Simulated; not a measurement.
Runs of the program on SnAs. The structure is cubic, space group Fm-3m (No. 225). Conventional cell: a = 5.681 Å, b = 5.681 Å, c = 5.681 Å, α = 90.00°, β = 90.00°, γ = 90.00°. Sn (site symmetry m-3m) has 6 As at 2.84 Å as nearest neighbours. Around As (site symmetry m-3m) lie 6 Sn at 2.84 Å.

```tsv
task	level	cell	k mesh	cutoff (eV)	mesh quality	gap on the mesh (eV)	pressure (GPa)	relaxed volume (Å³/atom)
relaxation of cell and atoms	PBEsol	relaxed	8 × 8 × 8	420	not flagged	none	0.0	(a)
projected density of states	r2SCAN0	as given	5 × 5 × 5	500	coarse	none	0.6	-
relaxation of cell and atoms	PBEsol+D4	relaxed	8 × 8 × 8	420	not flagged	none	0.0	(b)
projected density of states	r2SCAN	as given	5 × 5 × 5	500	coarse	none	2.4	-
projected density of states	HSE06	as given	5 × 5 × 5	420	coarse	none	1.6	-
projected density of states	PBEsol	as given	5 × 5 × 5	420	coarse	none	1.0	-
projected density of states	LDA	as given	5 × 5 × 5	420	coarse	none	-0.7	-
relaxation of cell and atoms	PBEsol+D3(BJ)-ATM	relaxed	8 × 8 × 8	420	not flagged	none	0.0	22.57
relaxation of cell and atoms	PBEsol+D3(BJ)	relaxed	8 × 8 × 8	420	not flagged	none	0.0	22.46
projected density of states	PBE0	as given	5 × 5 × 5	420	coarse	none	1.5	-
```

Alike in all rows: potentials or basis built-in PAW; no spin polarisation; smearing fermi-dirac 0.05 eV.

Q: Estimate the missing entries.

A: (a) 23.36; (b) 22.79.

Caveats: some runs use coarse meshes; the PAW data sets come from PBE, with cores solved anew for the run's functional, which leaves a small shift of forces and pressure; the density of states is complete only up to the lowest level of the last band computed (some runs); the plane-wave basis is chosen anew once the cell has moved, so the energies of steps on either side of that aren't comparable (some runs); the thresholds are loose for stress (some runs); pairwise dispersion overbinds metals, which lowers pressure and volume (some runs).

A k mesh can miss the band edges, and the runs leave out spin-orbit coupling on As, Sn.

A gap of «none» marks a metal or a gap under the smearing width.

Run times: 10 timed runs behind this (inputs of 2 atoms) took 1.1 to 24 s of wall time each (median 4 s), on 2 threads of Arm Neoverse V1. For example: PBEsol cell relaxation, 3.9 s; PBEsol+D4 cell relaxation, 3.9 s; PBEsol+D3(BJ) cell relaxation, 4.8 s. Launch command: `dft run input.yaml --threads 2 --pin off --max-ram 5632MiB --backend cpu --events-out ev --progress --plain --runs-dir out`. This isn't a like-for-like benchmark. The hosts were shared, and the program was a development build.
